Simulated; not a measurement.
Take a crystal in which Zr has been replaced by Rh on all its sites, with the cell rescaled by a rough guess (in some cases also distorted within its space group) and nothing relaxed:

```
Rh H
1.0
     0.00000    2.22619    2.22619
     2.22619    0.00000    2.22619
     2.22619    2.22619    0.00000
Rh H
1 2
Direct
  0.00000 0.00000 0.00000
  0.75000 0.75000 0.75000
  0.25000 0.25000 0.25000
```

Computed with DFT PBE, scalar-relativistic, plane waves, PAW.

Settings: cutoff 420 eV, Γ-centred mesh 16×16×16 on the computed 3-atom cell, Gaussian smearing of 0.10 eV; no spin polarisation.

Q: Will this cell want to expand or contract, and how hard?

A: The pressure is -10.7 GPa (positive in compression), so the cell would contract.

Q: Is it a metal on this mesh?

A: Yes, a band crosses the Fermi level.

Q: What is its energy against the elements in their standard states?

A: +0.042 eV/atom at this unrelaxed geometry, with the elements in the same functional.

Timing: 3 timed runs behind this took 1.3 to 4.1 s of wall time each, on 1 to 4 threads (processor not recorded). Of these: PBE single point, 1.3 s on one thread. The program was a development build.
